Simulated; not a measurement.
# HfZrC2 (P4/mmm): exact exchange against the cheap answer

How far do hybrid functionals move HfZrC2 (P4/mmm) from its cheap description, and at what price?

Method: DFT at several levels, plane waves, PAW.

2 further runs of the same task are left out: 1 for a known fault of the program, 1 set aside as unsound or not needed. Runs told in other sessions of the task aren't counted.

## Step 1: Starting point

The structure is tetragonal, space group P4/mmm (No. 123). The conventional cell has a = 3.306 Å, b = 3.306 Å, c = 4.668 Å, α = 90.00°, β = 90.00°, γ = 90.00°. Around C (site symmetry 4/mmm) lie 2 Hf at 2.33 Å and 4 Zr at 2.34 Å. C (site symmetry 4/mmm) is surrounded by 2 Zr at 2.33 Å and 4 Hf at 2.34 Å. Hf (site symmetry 4/mmm) has 6 C at 2.33 to 2.34 Å in its first shell of neighbours. Zr (site symmetry 4/mmm) has 6 C at 2.33 to 2.34 Å in its first shell of neighbours.

Coordinates:

```xyz
4
Lattice="3.3063 0.0000 0.0000 0.0000 3.3063 0.0000 0.0000 0.0000 4.6679" Properties=species:S:1:pos:R:3 pbc="T T T"
C     0.0000    0.0000    2.3339
C     1.6531    1.6531    0.0000
Hf    0.0000    0.0000    0.0000
Zr    1.6531    1.6531    2.3339
```

At PBE, an earlier run found 1.00 GPa for this cell of 12.757 Å³/atom (8×8×6 mesh), a metal on this mesh.

The cell stays fixed from here on.

Levels to run, all on a 6×6×4 mesh: PBE; HSE06 form (fraction 0.2); ωPBEh; PBE0 form (fraction 0.05). Hardware: 4 threads of Arm Neoverse V1, shared host.

## Step 2: PBE

Input file input.yaml:

```yaml
crystal:
  lattice:
    - [3.306298817, 0.0, 0.0]
    - [0.0, 3.306298817, 0.0]
    - [0.0, 0.0, 4.6678935017]
  atoms:
    - { symbol: C, position: [0.0, 0.0, 0.5] }
    - { symbol: C, position: [0.5, 0.5, 0.0] }
    - { symbol: Hf, position: [0.0, 0.0, 0.0] }
    - { symbol: Zr, position: [0.5, 0.5, 0.5] }
basis:
  ecutwfc: 420
  ecutrho_ratio: 4
kpoints:
  mp_grid: { grid: [6, 6, 4] }
hamiltonian:
  xc: pbe
scf:
  occupations: { method: gaussian, width: 0.05 }
output:
  forces: true
  stress: true
  eigenvalues: true
  populations: true
  write_density: true
  write_potential: true
  elf: true
  volumetric_format: npy
```

Started as:

```console
> dft run input.yaml --threads 4 --pin off --max-ram 8192MiB --backend cpu --events-out ev --progress --plain --runs-dir out
```

The program printed (excerpt; [...] marks lines left out):

```text
Warning: RAYON_NUM_THREADS=4 ignored (pool sized by the plan → 4); use --threads N
[...]
Pseudopotentials: kind: paw
Pseudopotential: C, paw, valence charge 4, recommended cutoff 420 eV (normal), C.paw
Pseudopotential: Hf, paw, valence charge 26, recommended cutoff 420 eV (normal), Hf.paw
Pseudopotential: Zr, paw, valence charge 12, recommended cutoff 420 eV (normal), Zr.paw
Functional definition: PBE
[...]
Crystal: 4 atoms, lattice volume = 51.028 Å³
Basis set: ecut = 420 eV, 1015 PW (Γ), exchange–correlation on 48×48×64 points (8 copies of the dense FFT grid, shifted against one another)
Bands: 28, of which v1, the nominal top of the filled ones, is band 23 counted from 1 (22 counted from 0)
Symmetry: 16 space group operations
[...]
Entropy (-TS):   -0.000777 eV (-0.194 meV/atom)
Fermi energy:    17.418088 eV
[...]
--- Forces (eV/Å), atoms counted from 1 ---
  atom   1  C     -0.00000000    -0.00000000     0.00000000
  atom   2  C      0.00000000    -0.00000000     0.00000000
  atom   3  Hf    -0.00000000    -0.00000000     0.00000000
  atom   4  Zr     0.00000000    -0.00000000     0.00000000
[...]
--- Stress (GPa, compression-positive) ---
        0.708968       0.000000       0.000000
        0.000000       0.708968       0.000000
        0.000000       0.000000       1.340970
  P = ⅓ Tr σ = 0.9196 GPa (9.196 kbar)
--- Band table (eV; the first three rows and the last of 30) ---
[... band rows left out ...]
[...]
--- Löwdin populations: 4 sites ---
  site symbol       q [e]
     0      C      4.7204
     1      C      4.7277
     2     Hf     25.2418
     3     Zr     11.2278
  spilling = 0.001787 (of n_electrons = 46.000000)
```

It took 1 s on 4 threads of Arm Neoverse V1, shared host; peak memory 0.39 GiB.

In short: volume 12.757 Å³/atom, pressure 0.92 GPa, metallic.

Density in a lattice plane of the grid's cell (edges 3.31 and 4.67 Å, at 0.000 of the third edge), which holds C and Hf.

Ten even steps from ' ' (0.12 e/Å³) to '@' (35.47 e/Å³):
```
##**--..                  ..--**
==--..                      ..--
....                          ..
                                
                                
                                
                                
                                
                                
                                
                                
                                
                                
                                
                                
                                
....                          ..
==--..                      ..--
##**--..                  ..--**
@@%%==..                  ..==%%
```
Columns run along the first of these edges and rows up along the second, over one cell in 16 and 20 even steps from the bottom left corner. Atoms in the plane (fractional): C at (0.00, 0.50), Hf at (0.00, 0.00).

ELF in the same plane.

Ten even steps from ' ' (0.01) to '@' (0.84):
```
@@@@@@%%++......::......++%%@@@@
@@@@@@**--......::......--**@@@@
%%##**--..  ....::....  ..--**##
==--::........::::::........::--
::::::::::::::::::::::::::::::::
##******++==--::::::--==++******
@@@@@@%%##**==::::::==**##%%@@@@
####@@@@%%##==::::::==##%%@@@@##
::--##@@@@##++--::--++##@@@@##--
  ..**@@@@%%++--::--++%%@@@@**..
::--##@@@@##++--::--++##@@@@##--
####@@@@%%##==::::::==##%%@@@@##
@@@@@@%%##**==::::::==**##%%@@@@
##******++==--::::::--==++******
::::::::::::::::::::::::::::::::
==--::........::::::........::--
%%##**--..  ....::....  ..--**##
@@@@@@**--......::......--**@@@@
@@@@@@%%++......::......++%%@@@@
%%@@@@@@**::....::....::**@@@@@@
```
Columns run along the first of these edges and rows up along the second, over one cell in 16 and 20 even steps from the bottom left corner. Atoms in the plane (fractional): C at (0.00, 0.50), Hf at (0.00, 0.00).

Both are smooth fields of the valence electrons: close to the nuclei they are not physical.

Outside the cores ELF peaks at 0.80 in the shell around C, 0.8 Å from C.

## Step 3: HSE06 form (fraction 0.2)

input.yaml: that of step 2 with these lines changed.

```diff
@@ -16,5 +16,6 @@
 hamiltonian:
-  xc: pbe
+  xc: { preset: hse06, exx: { coeff: 0.2, omega: 0.20787 } }
 scf:
   occupations: { method: gaussian, width: 0.05 }
+  n_extra_bands: 12
 output:
@@ -24,2 +25,3 @@
   populations: true
+  dos: { projected: true, de: 0.02 }
   write_density: true
```

Started as:

```console
> dft run input.yaml --threads 4 --pin off --max-ram 8192MiB --backend cpu --events-out ev --progress --plain --runs-dir out
```

The program printed:

```text
Warning: output.stress: scf.convergence.dr2_threshold = 1e-7 eV (the SCF's general default) is looser than the 4e-10 eV advised for a printed stress (1e-10 eV for each atom of the cell: 4). What an SCF threshold leaves in a stress goes as its square root, and in the free energy as the threshold itself, and one threshold admits the most on a small cell: of the crystals measured, under no hybrid functional and no lock of the moments, on runs that ended without the residual-converged pass, on stresses that held no estimate of that error, the worst erred by over 100 MPa in a component at 1e-7 eV an atom and by under 5 at 1e-10. Set scf.convergence.dr2_threshold to 4e-10 eV or tighter. The threshold is an SCF's pass mark: one that does not reach it within its budget of iterations ends unconverged, or closes short of it on a stop that the run arms, and scf.convergence.dr2_threshold's page says what that costs each kind of run
Warning: output.stress: scf.exx.energy_threshold = 1e-6 eV is looser than the 4e-8 eV advised for a stress under a hybrid functional (1e-8 eV for each atom of the cell: 4). Every SCF of the exchange loop can meet its threshold on dr2 while the loop round them stops early: no threshold on dr2 bounds what that leaves in the stress. Set scf.exx.energy_threshold to 4e-8 eV or tighter. The threshold is the loop's pass mark: a loop that does not reach it within its budget of cycles ends unconverged, and scf.exx.energy_threshold's page has the law
Warning: RAYON_NUM_THREADS=4 ignored (pool sized by the plan → 4); use --threads N
scf.n_extra_bands = 12 over 23 filled bands (N_el = 46.0): the run solves 35 bands
Engine: dft, aarch64-unknown-linux-gnu
[... 4 set-up lines as earlier in the session ...]
Functional definition: unnamed
  parameter a_1 = 0.2
  parameter omega_1 = 0.20787/angstrom
  exchange = pbe_x + (-a_1)*pbe_x_sr(omega_1) + a_1*exact_x_sr(omega_1)
  correlation = pbe_c
Crystal: 4 atoms, lattice volume = 51.028 Å³
Basis set: ecut = 420 eV, 1015 PW (Γ), exchange–correlation on 48×48×64 points (8 copies of the dense FFT grid, shifted against one another)
Bands: 35, of which v1, the nominal top of the filled ones, is band 23 counted from 1 (22 counted from 0)
[... 1 set-up line as earlier in the session ...]
Space group: P4/mmm (ITA 123), of the structure as read, at distance tolerance 3.7e-5 Å
k-points: 30 of 144
Non-local potential: C, projectors of the file, l = 0: 2, l = 1: 2, l = 2: 1
Non-local potential: Hf, projectors of the file, l = 0: 3, l = 1: 2, l = 2: 2, l = 3: 3
Non-local potential: Zr, projectors of the file, l = 0: 3, l = 1: 2, l = 2: 2, l = 3: 2
PAW form: soft (Blöchl's): semilocal exchange-correlation on the pseudo side does not see the compensation charge
PAW frozen core: C, regenerated for the run's functional, and the local potential with it (the file was generated under x = pbe(κ = 0.804, μ = 0.2195149727645171), c = pbe(β = 0.06672455060314922))
PAW frozen core: Hf, regenerated for the run's functional, and the local potential with it (the file was generated under x = pbe(κ = 0.804, μ = 0.2195149727645171), c = pbe(β = 0.06672455060314922))
PAW frozen core: Zr, regenerated for the run's functional, and the local potential with it (the file was generated under x = pbe(κ = 0.804, μ = 0.2195149727645171), c = pbe(β = 0.06672455060314922))
PAW one-centre angular grid: C, 110 points (default); XC on 64 Gauss nodes
PAW one-centre angular grid: Hf, 590 points (default); XC on 64 Gauss nodes
PAW one-centre angular grid: Zr, 590 points (default); XC on 64 Gauss nodes
Initial density: superposition of atomic densities (neutral atoms: chi_scale 0, normalization atom), corrected by the library's trained network
Initial wavefunctions: pseudopotential atomic-orbital guess
Functional: x = pbe(κ = 0.804, μ = 0.2195149727645171), c = pbe(β = 0.06672455060314922), warm-up for x = pbe(κ = 0.804, μ = 0.2195149727645171) + 0.2 (exact − pbe) at short range (hse, ω = 0.20787 Å⁻¹), c = pbe(β = 0.06672455060314922)
SCF iter   1: F=—  HF=-20410.644110 eV  |F-HF|=—  |Δ(HF+E_count)|=         —  Δρ=2.30e-3  dr2=5.79e-3  ethr=1.77e-3  ⟨swp⟩=5.9  Hψ=4136  notcnv=0
preconditioner: auto → none  [insulator: Δε(μ)=0.099 eV  Ē_g=19.715 eV  σ=0.050 eV  W_gap=0.80  n_scr=14 (ndim 8)  ℏωp=33.7 eV  f_vac=0.000  D(μ)=0.66/eV (n_scr^D=2)]
SCF iter   2: F=—  HF=-20410.643383 eV  |F-HF|=—  |Δ(HF+E_count)|=   7.28e-4  Δρ=8.76e-4  dr2=6.08e-4  ethr=1.26e-5  ⟨swp⟩=3.2  Hψ=2271  notcnv=0  defer=1
iter 3 solved again at ethr=4.99e-8 eV; its pass at ethr=1.32e-6 eV (dr2=2.29e-5 eV) is discarded
SCF iter   3: F=—  HF=-20410.643308 eV  |F-HF|=—  |Δ(HF+E_count)|=   7.47e-5  Δρ=2.49e-4  dr2=2.22e-5  ethr=4.99e-8  ⟨swp⟩=3.0  Hψ=3950  notcnv=0  defer=1
SCF iter   4: F=—  HF=-20410.643296 eV  |F-HF|=—  |Δ(HF+E_count)|=   1.23e-5  Δρ=1.09e-4  dr2=2.36e-6  ethr=4.84e-8  ⟨swp⟩=4.0  Hψ=2325  notcnv=0
SCF iter   5: F=—  HF=-20410.643297 eV  |F-HF|=—  |Δ(HF+E_count)|=   1.62e-6  Δρ=1.04e-5  dr2=4.72e-8  ethr=5.13e-9  ⟨swp⟩=3.0  Hψ=1850  notcnv=0
SCF iter   6: F=—  HF=-20410.643297 eV  |F-HF|=—  |Δ(HF+E_count)|=   3.43e-9  Δρ=2.66e-6  dr2=2.23e-9  ethr=1.03e-10  ⟨swp⟩=4.0  Hψ=2394  notcnv=0
SCF iter   7: F=-20410.643297 eV  HF=-20410.643297 eV  |F-HF|=3.13e-10  |Δ(HF+E_count)|=  2.98e-10  Δρ=9.19e-7  dr2=3.53e-10  ethr=4.85e-12  ⟨swp⟩=3.1  Hψ=2200  notcnv=0
SCF 1 converged in 7 iterations: F = -20410.643297 eV  dr2 = 3.53e-10
Initial density: handed on by an earlier stage of this run
Initial wavefunctions: those handed on with the density
Functional: x = pbe(κ = 0.804, μ = 0.2195149727645171) + 0.2 (exact − pbe) at short range (hse, ω = 0.20787 Å⁻¹), c = pbe(β = 0.06672455060314922)
Exchange kernel: α = 0.2000, screened, ω = 0.2079 Å⁻¹, Wigner–Seitz truncation, v(0) = 1044.6888 eV·Å³, q-mesh 6×6×4, nearest image of the exchange supercell L = 18.67 Å, pair-density grid 18×18×24, without the augmentation charges, whose exchange is taken in its separable form by FFT convolution over the k-point mesh (sized by the pseudopotential files, 24×24×32 at the most), smooth part of the exact exchange by density-matrix convolution
Frozen-core exchange: fock
iter 1 solved again at ethr=7.34e-5 eV; its pass at ethr=1.00e-1 eV (dr2=3.37e-2 eV) is discarded
SCF iter   1: F=—  HF=-20412.957217 eV  |F-HF|=—  |Δ(HF+E_count)|=         —  Δρ=7.31e-3  dr2=3.54e-2  ethr=7.34e-5  ⟨swp⟩=4.5  Hψ=5182  notcnv=0
preconditioner: auto → none  [insulator: Δε(μ)=0.102 eV  Ē_g=22.203 eV  σ=0.050 eV  W_gap=0.63  n_scr=14 (ndim 8)  ℏωp=33.7 eV  f_vac=0.000  D(μ)=0.48/eV (n_scr^D=0)]
[... 1 line left out ...]
SCF iter   3: F=—  HF=-20412.916761 eV  |F-HF|=—  |Δ(HF+E_count)|=   5.17e-3  Δρ=1.81e-3  dr2=2.51e-3  ethr=3.49e-5  ⟨swp⟩=3.0  Hψ=2589  notcnv=0
SCF iter   4: F=—  HF=-20412.926069 eV  |F-HF|=—  |Δ(HF+E_count)|=   9.31e-3  Δρ=1.30e-3  dr2=9.97e-4  ethr=3.38e-6  ⟨swp⟩=3.7  Hψ=2397  notcnv=0
SCF iter   5: F=—  HF=-20412.925626 eV  |F-HF|=—  |Δ(HF+E_count)|=   4.43e-4  Δρ=6.02e-4  dr2=2.18e-4  ethr=2.09e-6  ⟨swp⟩=3.0  Hψ=2101  notcnv=0
SCF iter   6: F=—  HF=-20412.925556 eV  |F-HF|=—  |Δ(HF+E_count)|=   7.02e-5  Δρ=2.34e-4  dr2=2.48e-5  ethr=3.97e-7  ⟨swp⟩=3.0  Hψ=2058  notcnv=0
SCF iter   7: F=—  HF=-20412.925643 eV  |F-HF|=—  |Δ(HF+E_count)|=   8.71e-5  Δρ=1.66e-4  dr2=1.66e-5  ethr=3.10e-8  ⟨swp⟩=3.5  Hψ=2443  notcnv=0
SCF iter   8: F=-20412.925639 eV  HF=-20412.925639 eV  |F-HF|=6.72e-8  |Δ(HF+E_count)|=   4.03e-6  Δρ=2.57e-5  dr2=6.76e-7  ethr=3.10e-8  ⟨swp⟩=3.0  Hψ=1817  notcnv=0
SCF 2 stopped early in 8 iterations: F = -20412.925639 eV  dr2 = 6.76e-7
hybrid outer 1: dexx = +1.017e-2 eV, tail = 3.52e-4 eV
Exchange kernel: α = 0.2000, screened, ω = 0.2079 Å⁻¹, Wigner–Seitz truncation, v(0) = 1044.6888 eV·Å³, q-mesh 6×6×4, nearest image of the exchange supercell L = 18.67 Å, pair-density grid 18×18×24, without the augmentation charges, whose exchange is taken in its separable form by FFT convolution over the k-point mesh (sized by the pseudopotential files, 24×24×32 at the most), smooth part of the exact exchange by density-matrix convolution
Frozen-core exchange: fock
SCF iter   1: F=—  HF=-20412.925593 eV  |F-HF|=—  |Δ(HF+E_count)|=         —  Δρ=7.47e-5  dr2=3.52e-6  ethr=3.83e-6  ⟨swp⟩=3.0  Hψ=2135  notcnv=0
preconditioner: auto → none  [insulator: Δε(μ)=0.084 eV  Ē_g=22.013 eV  σ=0.050 eV  W_gap=0.61  n_scr=14 (ndim 8)  ℏωp=33.7 eV  f_vac=0.000  D(μ)=0.50/eV (n_scr^D=0)]
SCF iter   2: F=—  HF=-20412.925592 eV  |F-HF|=—  |Δ(HF+E_count)|=   5.44e-7  Δρ=2.77e-5  dr2=2.16e-7  ethr=7.36e-9  ⟨swp⟩=3.8  Hψ=2193  notcnv=0
SCF iter   3: F=—  HF=-20412.925592 eV  |F-HF|=—  |Δ(HF+E_count)|=   3.37e-7  Δρ=1.23e-5  dr2=7.96e-8  ethr=3.11e-10  ⟨swp⟩=4.0  Hψ=2614  notcnv=0
SCF iter   4: F=-20412.925592 eV  HF=-20412.925592 eV  |F-HF|=2.58e-9  |Δ(HF+E_count)|=   1.47e-8  Δρ=2.65e-6  dr2=2.76e-9  ethr=1.43e-10  ⟨swp⟩=3.0  Hψ=1944  notcnv=0
SCF 3 converged in 4 iterations: F = -20412.925592 eV  dr2 = 2.76e-9
  Residual-converged pass: ⟨swp⟩=2.9  Hψ=2162  notcnv=0  max |occ|·‖R‖ = 2.4e-6 eV (tolerance 2.4e-6 eV)  dr2=2.79e-9  dr2_onsite=2.80e-9  max |Δocc| = 5.1e-12
hybrid outer 2: dexx = +4.238e-7 eV, tail = 3.89e-8 eV, Δε = 3.99e-3 eV (about 1.56e-4 eV left of the loop's levels)
hybrid SCF converged: 2 outer / 12 inner (+7 warm-up), last move |dexx| = 4.24e-7 eV, tail = 3.89e-8 eV
Stability not checked: this state was not tested for a lower state beside it, because the functional holds exact exchange (a hybrid, or Hartree-Fock), whose exchange loop this test does not read (fock_operator; see scf.lower_state_search)
Free energy (F): -20412.925593 eV
Frozen-core exchange: fock
Harris-Foulkes:  -20412.925593 eV  (|F-HF|=2.58e-9)
Internal energy: -20412.924966 eV  (E = F + TS)
E sigma→0 (E₀):  -20412.925279 eV
Entropy (-TS):   -0.000626 eV (-0.157 meV/atom)
Fermi energy:    17.186492 eV
--- Per-component energies (eV) ---
  E_band       = -58.362879
  E_kinetic    = 930.138342
  E_local      = -6273.106322  (includes V_loc(G=0)·N_el)
  E_nonlocal   = -1126.703264
  E_hartree    = 2862.700066
  E_xc         = -468.888133
  E_vxc        = -483.788703  (∫ρ·V_xc dr)
  E_exx        = -131.239872  (= α·E_x^exact, valence–valence)
  E_paw        = -10029.025350  (= ΣΔE_a)
  E_vpaw       = 1432.177525  (= ΣTr[D̂ρ^β])
  E_aug_tail   = 0.000035  (compensation charges beyond the density's cutoff)
  E_ewald      = -6177.388548
  E_core_change = 0.588079  (= ΣΔE_core)
  E_smearing   = -0.000626  (= −TS)
  E_closure    = 0.000001  (closes the sum)
  Σ components = -20412.925593   (vs F -20412.925593, Δ=0.00e0)
--- Forces (eV/Å), atoms counted from 1 ---
  atom   1  C      0.00000000    -0.00000000     0.00000000
  atom   2  C      0.00000000     0.00000000     0.00000000
  atom   3  Hf     0.00000000     0.00000000     0.00000000
  atom   4  Zr     0.00000000     0.00000000     0.00000000
  max |Σ_I F_I| component: 6.31e-30 eV/Å
--- Stress (GPa, compression-positive) ---
       -1.312023       0.000000       0.000000
        0.000000      -1.312023       0.000000
        0.000000       0.000000      -0.183737
  P = ⅓ Tr σ = -0.9359 GPa (-9.359 kbar)
--- Band table (eV; the first three rows and the last of 30) ---
  k-point 0: bands = ["-46.4699", "-33.4748", "-14.1888", "-13.9604", "-13.9604", "-10.5239", "-10.2788", "-10.2788", "3.5971", "3.6029", "3.6029", "3.6065", "3.6271", "3.6314", "3.6314", "4.1834", "5.8625", "14.5196", "15.6251", "17.1986", "17.1986", "18.3629", "18.3656", "18.3656", "19.0164", "19.0164", "19.0444", "20.8163", "20.8728", "22.8677", "24.4026", "24.4026", "24.9823", "26.8868", "27.7782"]
  k-point 1: bands = ["-46.4698", "-33.4751", "-14.1789", "-13.9577", "-13.9577", "-10.5651", "-10.2814", "-10.2814", "3.5905", "3.5966", "3.6030", "3.6030", "3.6269", "3.6319", "3.6319", "4.6984", "6.0161", "13.6544", "15.6256", "15.9849", "16.9863", "16.9863", "17.3112", "17.3112", "18.3248", "20.8238", "20.8238", "21.0358", "22.5502", "23.1702", "24.3326", "24.3326", "26.0639", "26.7535", "29.4942"]
  k-point 2: bands = ["-46.4698", "-33.4753", "-14.1689", "-13.9550", "-13.9550", "-10.6062", "-10.2840", "-10.2840", "3.5789", "3.5962", "3.6031", "3.6031", "3.6267", "3.6323", "3.6323", "5.5539", "5.8916", "13.3445", "13.5018", "16.7672", "16.7672", "16.8816", "16.8938", "16.8938", "17.1159", "21.4115", "22.0801", "22.8571", "22.8571", "23.3432", "23.3432", "24.7116", "24.8323", "29.7498", "29.9941"]
  k-point 29: bands = ["-46.4411", "-33.3952", "-14.2757", "-14.2757", "-14.0913", "-10.7168", "-10.7168", "-10.4859", "3.5989", "3.6049", "3.6054", "3.6054", "3.6223", "3.6290", "3.6290", "6.6177", "6.7041", "13.9640", "14.1947", "14.1947", "14.3124", "14.5945", "14.5945", "21.2885", "21.2885", "21.5702", "21.5702", "23.9285", "24.8823", "25.0026", "25.2484", "25.3473", "26.2502", "31.5687", "32.0132"]
--- Löwdin populations: 4 sites ---
  site symbol       q [e]
     0      C      4.7824
     1      C      4.7883
     2     Hf     25.1757
     3     Zr     11.1541
  spilling = 0.002163 (of n_electrons = 46.000000)
```

Wall time 30 s (4 threads of Arm Neoverse V1, shared host); peak memory 1.9 GiB.

Result: volume 12.757 Å³/atom, pressure -0.94 GPa, metallic.

States per cell in windows of 1 eV (zero at the Fermi level), total and by projection:

| from | to | total | C 2p | Zr 4d | Hf 5d |
| --- | --- | --- | --- | --- | --- |
| -7 | -6 | 0.02 | 0.01 | 0.00 | 0.00 |
| -6 | -5 | 0.48 | 0.23 | 0.09 | 0.08 |
| -5 | -4 | 1.71 | 0.88 | 0.27 | 0.30 |
| -4 | -3 | 1.54 | 0.89 | 0.24 | 0.21 |
| -3 | -2 | 5.40 | 2.94 | 1.13 | 1.09 |
| -2 | -1 | 2.19 | 1.22 | 0.45 | 0.44 |
| -1 | 0 | 0.62 | 0.40 | 0.10 | 0.09 |
| 0 | 1 | 0.23 | 0.13 | 0.05 | 0.04 |
| 1 | 2 | 0.74 | 0.26 | 0.25 | 0.20 |
| 2 | 3 | 1.15 | 0.27 | 0.47 | 0.36 |
| 3 | 4 | 1.65 | 0.31 | 0.75 | 0.48 |
| 4 | 5 | 2.05 | 0.31 | 0.97 | 0.64 |
| 5 | 6 | 2.83 | 0.33 | 1.27 | 1.06 |

The projection uses the shells of the potentials' files: it has no valence p orbitals on Hf, so such weight is missing from the shares.

Density in a lattice plane of the grid's cell (edges 3.31 and 4.67 Å, at 0.000 of the third edge), which holds C and Hf.

Values in e/Å³, 12 rows by 8 columns:
```
18.50  8.96  1.22  0.20  0.16  0.20  1.22  8.96
 2.79  1.43  0.32  0.14  0.13  0.14  0.32  1.43
 0.49  0.36  0.21  0.13  0.12  0.13  0.21  0.36
 0.79  0.59  0.32  0.17  0.13  0.17  0.32  0.59
 1.60  1.22  0.53  0.23  0.16  0.23  0.53  1.22
 1.61  1.53  0.67  0.27  0.18  0.27  0.67  1.53
 1.60  1.22  0.53  0.23  0.16  0.23  0.53  1.22
 0.79  0.59  0.32  0.17  0.13  0.17  0.32  0.59
 0.49  0.36  0.21  0.13  0.12  0.13  0.21  0.36
 2.79  1.43  0.32  0.14  0.13  0.14  0.32  1.43
18.50  8.96  1.22  0.20  0.16  0.20  1.22  8.96
35.38 17.18  2.22  0.25  0.18  0.25  2.22 17.18
```
Columns run along the first of these edges and rows up along the second, over one cell in 8 and 12 even steps from the bottom left corner. Atoms in the plane (fractional): C at (0.00, 0.50), Hf at (0.00, 0.00).

ELF in the same plane.

Ten even steps from '0' (0.01) to '9' (0.84):
```
9998511121115899
9996310121013699
8763101121101367
4321011121110123
2222222222222222
7766543222345667
9999864222468999
7799975323579997
2379985323589973
0169985323589961
2379985323589973
7799975323579997
9999864222468999
7766543222345667
2222222222222222
4321011121110123
8763101121101367
9996310121013699
9998511121115899
8999621121126999
```
Columns run along the first of these edges and rows up along the second, over one cell in 16 and 20 even steps from the bottom left corner. Atoms in the plane (fractional): C at (0.00, 0.50), Hf at (0.00, 0.00).

Both are smooth fields of the valence electrons: close to the nuclei they are not physical.

Maxima of ELF outside the ion cores: 0.81 in the shell around C, 0.8 Å from C.

(Continued in part 2 of 3.)
